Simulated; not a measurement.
# TiH2 (I4/mmm) in the unnamed code: further runs

The runs below take TiH2 through density of states, electric field gradients, with revPBE, BPBE.

All numbers are computed with the unnamed code; they aren't measurements. Logs are shortened: lines on timing, memory, paths and dates and some standing lists are left out, and cuts for length are marked.

## (1) The undisturbed crystal

It takes space group I4/mmm (No. 139, tetragonal). The conventional cell has a = 3.193 Å, b = 3.193 Å, c = 4.267 Å, α = 90.00°, β = 90.00°, γ = 90.00°. Ti (site symmetry 4/mmm) is surrounded by 8 H at 1.92 Å. Around H (site symmetry -4m2) lie 4 Ti at 1.92 Å and 2 H at 2.13 Å.

## (2) Density of states, revPBE (volume scaled by 1.25)

input.yaml

```yaml
crystal:
  lattice:
    - [-1.7197774913, 1.7197774913, 2.2982432056]
    - [1.7197774913, -1.7197774913, 2.2982432056]
    - [1.7197774913, 1.7197774913, -2.2982432056]
  atoms:
    - { symbol: Ti, position: [0.0, 0.0, 0.0] }
    - { symbol: H, position: [0.25, 0.75, 0.5] }
    - { symbol: H, position: [0.75, 0.25, 0.5] }
hamiltonian:
  xc: revpbe
  pseudopotentials: { kind: paw, core: large }
kpoints:
  mp_grid: { grid: [12, 12, 12] }
scf:
  occupations: { method: cold, width: 0.025 }
  n_extra_bands: 7
  mixing: { preconditioner: kerker }
output:
  forces: true
  stress: true
  eigenvalues: true
  dos: { projected: false, de: 0.05, nscf_kmesh: { grid: [18, 18, 18] } }
basis:
  ecutwfc: "33.1 Ry"
```

Potentials or basis: unnamed-code PAW.

Launch:

```bash
> dft run input.yaml --threads 2 --pin off --max-ram 5120MiB --backend cpu --events-out ev --progress --plain --runs-dir out
```

The log of the run:

```text
Warning: of Ti the run reads no dataset of the core that `hamiltonian.pseudopotentials.core` asks for: this build lists none beside the file that it uses, or the input names that file
Warning: RAYON_NUM_THREADS=2 ignored (pool sized by the plan → 2); use --threads N
scf.n_extra_bands = 7 over 7 filled bands (N_el = 14.0): the run solves 14 bands
Engine: dft, x86_64-unknown-linux-gnu
Pseudopotentials: kind: paw
Pseudopotential: Ti, paw, valence charge 12, recommended cutoff 420 eV (normal), Ti.paw
Pseudopotential: H, paw, valence charge 1, recommended cutoff 420 eV (normal), H.paw
Functional definition: revPBE
  parameter kappa = 1.245
  parameter beta = 0.06672455060314922
  exchange = pbe_x(kappa = kappa, mu = beta*pi^2/3)
  correlation = pbe_c(beta = beta)
Crystal: 3 atoms, lattice volume = 27.189 Å³
Basis set: ecut = 450.3484423711014 eV, 583 PW (Γ), exchange–correlation on 48×48×48 points (8 copies of the dense FFT grid, shifted against one another)
Bands: 14, of which v1, the nominal top of the filled ones, is band 7 counted from 1 (6 counted from 0)
Symmetry: 16 space group operations
Space group: I4/mmm (ITA 139), of the structure as read, at distance tolerance 3.0e-5 Å
k-points: 163 of 1728
Non-local potential: Ti, projectors of the file, l = 0: 3, l = 1: 2, l = 2: 3, l = 3: 1
Non-local potential: H, projectors of the file, l = 0: 2, l = 1: 1
PAW form: soft (Blöchl's): semilocal exchange-correlation on the pseudo side does not see the compensation charge
PAW frozen core: Ti, regenerated for the run's functional, and the local potential with it (the file was generated under x = pbe(κ = 0.804, μ = 0.2195149727645171), c = pbe(β = 0.06672455060314922))
PAW one-centre angular grid: Ti, 590 points (default); XC on 64 Gauss nodes
PAW one-centre angular grid: H, 110 points (default); XC on 64 Gauss nodes
Initial density: superposition of atomic densities (neutral atoms: chi_scale 0, normalization atom), corrected by the library's trained network
Initial wavefunctions: pseudopotential atomic-orbital guess
Functional: x = revpbe(κ = 1.245, μ = 0.2195149727645171), c = pbe(β = 0.06672455060314922)
SCF iter   1: F=—  HF=-2535.665163 eV  |F-HF|=—  |Δ(HF+E_count)|=         —  Δρ=5.09e-3  dr2=4.20e-3  ethr=1.77e-3  ⟨swp⟩=4.6  Hψ=10385  notcnv=0
SCF iter   2: F=—  HF=-2535.664988 eV  |F-HF|=—  |Δ(HF+E_count)|=   1.75e-4  S|Δr|=    0.00e0  Δρ=2.75e-3  dr2=9.20e-4  ethr=3.00e-5  ⟨swp⟩=2.0  Hψ=4370  notcnv=0  defer=338
SCF iter   3: F=—  HF=-2535.665380 eV  |F-HF|=—  |Δ(HF+E_count)|=   3.92e-4  S|Δr|=    0.00e0  Δρ=8.15e-4  dr2=1.11e-4  ethr=6.57e-6  ⟨swp⟩=1.0  Hψ=1941  notcnv=0  defer=338
SCF iter   4: F=—  HF=-2535.665422 eV  |F-HF|=—  |Δ(HF+E_count)|=   4.19e-5  S|Δr|=    0.00e0  Δρ=1.78e-4  dr2=8.03e-6  ethr=7.90e-7  ⟨swp⟩=1.8  Hψ=2131  notcnv=0  defer=338
SCF iter   5: F=—  HF=-2535.665439 eV  |F-HF|=—  |Δ(HF+E_count)|=   1.66e-5  S|Δr|=    0.00e0  Δρ=4.32e-5  dr2=4.98e-7  ethr=5.74e-8  ⟨swp⟩=2.2  Hψ=2375  notcnv=0  defer=338
SCF iter   6: F=-2535.665439 eV  HF=-2535.665439 eV  |F-HF|=7.20e-9  |Δ(HF+E_count)|=   6.51e-9  S|Δr|=    0.00e0  Δρ=1.16e-5  dr2=2.62e-8  ethr=7.14e-10  ⟨swp⟩=7.0  Hψ=9788  notcnv=0
SCF 1 converged in 6 iterations: F = -2535.665439 eV  dr2 = 2.62e-8
NSCF: frozen V_eff on 480 k-points
SCF converged after 6 iterations
Stability not checked: this state was not tested for a lower state beside it, because cold or Methfessel-Paxton smearing, or corrected tetrahedra, fill the levels in a way that the test cannot read (fill_not_monotonic; see scf.lower_state_search)
Free energy (F): -2535.665439 eV
Harris-Foulkes:  -2535.665439 eV  (|F-HF|=7.20e-9)
Internal energy: -2535.665671 eV  (E = F + TS)
E sigma→0 (E₀):  -2535.665516 eV
Entropy (-TS):   0.000232 eV (0.077 meV/atom)
Fermi energy:    9.111407 eV
--- Per-component energies (eV) ---
  E_band       = -214.390546
  E_kinetic    = 294.989937
  E_local      = -1002.866243  (includes V_loc(G=0)·N_el)
  E_nonlocal   = 10.063892
  E_hartree    = 399.117543
  E_xc         = -114.629665
  E_vxc        = -143.862559  (∫ρ·V_xc dr)
  E_paw        = -1051.130589  (= ΣΔE_a)
  E_vpaw       = -170.951429  (= ΣTr[D̂ρ^β])
  E_aug_tail   = -0.001641  (compensation charges beyond the density's cutoff)
  E_ewald      = -1071.171109
  E_core_change = -0.037795  (= ΣΔE_core)
  E_smearing   = 0.000232  (= −TS)
  E_closure    = 0.000000  (closes the sum)
  Σ components = -2535.665439   (vs F -2535.665439, Δ=0.00e0)
--- Forces (eV/Å), atoms counted from 1 ---
  atom   1  Ti    -0.00000000     0.00000000    -0.00000000
  atom   2  H      0.00000000     0.00000000     0.00000000
  atom   3  H      0.00000000    -0.00000000     0.00000000
  max |Σ_I F_I| component: 1.08e-19 eV/Å
--- Stress (GPa, compression-positive) ---
      -19.317122       0.000000       0.000000
        0.000000     -19.317122       0.000000
        0.000000       0.000000     -18.282322
  P = ⅓ Tr σ = -18.9722 GPa (-189.722 kbar)
--- Band table (eV; the first three rows and the last of 163) ---
  k-point 0: bands = ["-48.5948", "-24.7004", "-24.7004", "-24.6877", "-0.2407", "8.8550", "8.8550", "9.0898", "9.2917", "10.0200", "10.3297", "21.3240", "23.0259", "23.0259"]
  k-point 1: bands = ["-48.5931", "-24.7117", "-24.7033", "-24.6919", "-0.0629", "7.6947", "8.9455", "9.1585", "9.9284", "10.3236", "10.5428", "20.2070", "21.9750", "22.4168"]
  k-point 2: bands = ["-48.5886", "-24.7422", "-24.7112", "-24.7033", "0.4564", "6.5133", "9.2130", "9.3640", "9.5617", "10.3896", "11.9607", "18.6785", "20.2749", "20.6623"]
  k-point 162: bands = ["-48.5660", "-24.8516", "-24.7685", "-24.7685", "3.8491", "4.5372", "6.9152", "10.7936", "10.8475", "10.8475", "14.8896", "14.9911", "15.0649", "15.0649"]
```

Run time: 3.4 s. Hardware: 2 threads of Intel Xeon Platinum 8488C (Sapphire Rapids), shared host; peak memory 0.4 GiB.

What came out:

- Free energy: -2535.6654 eV
- Pressure: -19.0 GPa
- Band gap on the k mesh: none (metal or under the smearing width)
- Density of states at the Fermi level: 1.60 states/eV per cell

States per cell in windows of 1 eV (zero at the Fermi level; states under -8 eV left out):
| from (eV) | total |
| --- | --- |
| -8.0 | 0.34 |
| -7.0 | 0.64 |
| -6.0 | 0.87 |
| -5.0 | 1.51 |
| -4.0 | 0.31 |
| -3.0 | 0.13 |
| -2.0 | 0.72 |
| -1.0 | 1.20 |
| 0.0 | 2.30 |
| 1.0 | 3.08 |
| 2.0 | 0.79 |
| 3.0 | 1.34 |
| 4.0 | 0.59 |
| 5.0 | 0.64 |
| 6.0 | 1.19 |
| 7.0 | 1.18 |

Caveat: the PAW data sets come from PBE, with cores solved anew for the run's functional, which leaves a small shift of forces and pressure.

## (3) Electric field gradients, BPBE, non-collinear spin, ferromagnetic start (cell strained at random at fixed volume)

input.yaml

```yaml
crystal:
  lattice:
    - [-1.598028, 1.619033, 2.104446]
    - [1.63137, -1.620564, 2.130541]
    - [1.568812, 1.591348, -2.105591]
  atoms:
    - { symbol: Ti, position: [0.0, 0.0, 0.0], spin: 1.0, spin_axis: [1.0, 0.0, 0.0] }
    - { symbol: H, position: [0.25, 0.75, 0.5] }
    - { symbol: H, position: [0.75, 0.25, 0.5] }
hamiltonian:
  xc: { exchange: b88, correlation: pbe }
  pseudopotentials: { kind: paw, source: jth }
magnetization:
  noncollinear: true
  spin_orbit: false
kpoints:
  mp_grid: { grid: [12, 12, 12] }
scf:
  occupations: { method: methfessel_paxton, width: 0.1 }
output:
  forces: true
  stress: true
  eigenvalues: true
  efg: {}
```

Potentials or basis: JTH PAW.

Launch:

```bash
> dft run input.yaml --threads 2 --pin off --max-ram 5120MiB --backend cpu --events-out ev --progress --plain --runs-dir out
```

The log of the run:

```text
Warning: the checks of this Ti dataset prove no rule for summing its radial tables, as where they were carried onto another mesh than they were made on, and Gregory's rule is taken, under which a leading mesh point left out moves its sums only by what lay on the interval it spanned. That does not make them correct, and they differ from Quantum ESPRESSO's on this file; a re-export a fraction of a mesh step off can move them. hamiltonian.pseudopotentials.radial_quadrature: simpson_from_first_knot sums it by `pw.x`'s rule; on a PAW file no value gives `pw.x`'s numbers. What more to know: hamiltonian.pseudopotentials.radial_quadrature, in the input reference
Warning: the checks of this H dataset prove no rule for summing its radial tables, as where they were carried onto another mesh than they were made on, and Gregory's rule is taken, under which a leading mesh point left out moves its sums only by what lay on the interval it spanned. That does not make them correct, and they differ from Quantum ESPRESSO's on this file; a re-export a fraction of a mesh step off can move them. hamiltonian.pseudopotentials.radial_quadrature: simpson_from_first_knot sums it by `pw.x`'s rule; on a PAW file no value gives `pw.x`'s numbers. What more to know: hamiltonian.pseudopotentials.radial_quadrature, in the input reference
Warning: RAYON_NUM_THREADS=2 ignored (pool sized by the plan → 2); use --threads N
[... 2 set-up lines as earlier in the session ...]
Pseudopotential: Ti, paw, valence charge 12, recommended cutoff 1230 eV (normal), Ti.paw
Pseudopotential: H, paw, valence charge 1, recommended cutoff 630 eV (normal), H.paw
Functional definition: unnamed
  exchange = b88_x
  correlation = pbe_c
this run first makes a single point of its starting geometry on two collinear spin channels, or without spin where it has no moments, for its own SCFs to start from. `scf.lower_state_search: off` leaves that single point out
Crystal: 3 atoms, lattice volume = 21.752 Å³
Basis set: ecut = 1230 eV, 2115 PW (Γ), exchange–correlation on 72×72×72 points (8 copies of the dense FFT grid, shifted against one another)
Bands: 12, of which v1, the nominal top of the filled ones, is band 7 counted from 1 (6 counted from 0)
Symmetry: 2 space group operations
Space group: P-1 (ITA 2), of the structure as read, at distance tolerance 2.8e-5 Å
Magnetic group: BNS 2.4 (UNI 4), of the structure as read, at distance tolerance 2.8e-5 Å
k-points: 868 of 1728
Non-local potential: Ti, projectors of the file, l = 0: 2, l = 1: 2, l = 2: 2
[... 5 set-up lines as earlier in the session ...]
Initial density: superposition of atomic densities (chi_scale 0.1, normalization cell, long waves kept (reshape's long-wave potential 0.00 eV rms))
Starting moments: Σ|m| = 1 μB on 1 of 3 sites
[... 1 set-up line as earlier in the session ...]
[... 48 lines left out ...]
--- Per-component energies (eV) ---
  E_band       = -172.733507
  E_kinetic    = 241.874574
  E_local      = -937.863222  (includes V_loc(G=0)·N_el)
  E_nonlocal   = 121.652055
  E_hartree    = 337.749543
  E_xc         = -108.384258
  E_vxc        = -124.484471  (∫ρ·V_xc dr)
  E_paw        = -1039.333539  (= ΣΔE_a)
  E_vpaw       = -149.411561  (= ΣTr[D̂ρ^β])
  E_aug_tail   = 0.000008  (compensation charges beyond the density's cutoff)
  E_ewald      = -1153.925978
  E_core_change = -0.012377  (= ΣΔE_core)
  E_smearing   = 0.000668  (= −TS)
  E_closure    = -0.000000  (closes the sum)
  Σ components = -2538.242527   (vs F -2538.242527, Δ=0.00e0)
--- Forces (eV/Å), atoms counted from 1 ---
  atom   1  Ti     0.00000000     0.00000000     0.00000000
  atom   2  H     -0.06006222    -0.00031769     0.01389952
  atom   3  H      0.06006222     0.00031769    -0.01389952
  max |Σ_I F_I| component: 6.94e-18 eV/Å
--- Stress (GPa, compression-positive) ---
       -0.784142       0.154648      -0.788886
        0.154648      -1.340996      -0.049823
       -0.788886      -0.049823      -0.945259
  P = ⅓ Tr σ = -1.0235 GPa (-10.235 kbar)
--- PAW observables at the nuclei: V_zz in 10²¹ V/m², potentials from the cell's mean, atoms counted from 1 ---
  atom   1  Ti V_zz =    -0.707431   η = 0.3353   by run symmetry: allowed
            electrostatic potential = -2527.986987 V   contact ρ = none
  atom   2  H  V_zz =    +0.041721   η = 0.6788   by run symmetry: allowed
            electrostatic potential = -45.751213 V   contact ρ = none
  atom   3  H  V_zz =    +0.041721   η = 0.6788   by run symmetry: allowed
            electrostatic potential = -45.751213 V   contact ρ = none
--- Band table (eV; the first three rows and the last of 868) ---
  k-point 0: bands = ["-45.1525", "-45.1525", "-21.2682", "-21.2682", "-21.2557", "-21.2557", "-21.2299", "-21.2299", "1.5584", "1.5584", "11.6609", "11.6609", "11.7641", "11.7641", "12.0756", "12.0756", "12.5715", "12.5715", "13.2770", "13.2770", "13.7819", "13.7819"]
  k-point 1: bands = ["-45.1476", "-45.1476", "-21.2816", "-21.2816", "-21.2747", "-21.2747", "-21.2413", "-21.2413", "1.7810", "1.7810", "10.4398", "10.4398", "11.7895", "11.7895", "12.1544", "12.1544", "13.1839", "13.1840", "13.7295", "13.7295", "14.0451", "14.0451"]
  k-point 2: bands = ["-45.1343", "-45.1343", "-21.3537", "-21.3537", "-21.2935", "-21.2935", "-21.2683", "-21.2683", "2.4268", "2.4268", "9.0040", "9.0040", "12.1664", "12.1664", "12.4167", "12.4167", "12.7007", "12.7007", "13.7834", "13.7834", "15.8514", "15.8514"]
  k-point 867: bands = ["-45.0687", "-45.0687", "-21.6127", "-21.6127", "-21.4186", "-21.4186", "-21.4118", "-21.4118", "5.7509", "5.7509", "7.4703", "7.4703", "9.1835", "9.1835", "14.3725", "14.3725", "14.4424", "14.4424", "14.5439", "14.5439", "19.0434", "19.0434"]
```

Run time: 2 min. Hardware: 2 threads of Intel Xeon Platinum 8488C (Sapphire Rapids), shared host; peak memory 4 GiB.

Results:

| Property | Result |
| --- | --- |
| Free energy | -2538.2425 eV |
| Pressure | -1.0 GPa |
| Largest force | 0.062 eV/Å |
| Band gap on the k mesh | none (metal or under the smearing width) |
| Net moment | 0.00 μB per cell |
| Absolute moment | 0.00 μB per cell |

Forces in eV/Å, atoms in the order of the input:
```
Ti   0.000  0.000  0.000
H   -0.060  0.000  0.014
H    0.060  0.000 -0.014
```

Stress tensor (GPa, compression positive):
```
-0.78  0.15 -0.79
 0.15 -1.34 -0.05
-0.79 -0.05 -0.95
```

Moments on the atoms (μB; x, y, z):
```
Ti  0.00 0.00 0.00
H   0.00 0.00 0.00
H   0.00 0.00 0.00
```

Caveat: the starting moments weren't kept.

## (4) For comparison

An earlier run on the cell as given: functional PBE; potentials or basis unnamed-code PAW; cutoff 420 eV (not typed: the program's choice for these potentials); k mesh 12 × 12 × 12; occupations fermi-dirac, width 0.05 eV; no spin polarisation.

* Pressure: -1.0 GPa
* Band gap on the k mesh: none (metal or under the smearing width)

## (5) Summary

```csv
task,level,potentials or basis,spin,cell,cutoff (eV),smearing,other keys,gap on the mesh (eV),pressure (GPa)
density of states,revPBE,unnamed-code PAW,off,volume scaled by 1.25,450,cold 0.025 eV,scf.occupations.method = cold; scf.occupations.width = 0.025; …,none,-19.0
electric field gradients,BPBE,JTH PAW,"non-collinear, ferromagnetic start",cell strained at random at fixed volume,1230,methfessel-paxton 0.1 eV,-,none,-1.0
single point,PBE,unnamed-code PAW,off,as given,420,fermi-dirac 0.05 eV,-,none,-1.0
```

Alike in all rows: k mesh 12 × 12 × 12.

Caveats: the PAW data sets come from PBE, with cores solved anew for the run's functional, which leaves a small shift of forces and pressure (some runs); the starting moments weren't kept (some runs).

Total energies depend on the potentials used, so only differences within one code and one set of settings carry meaning.
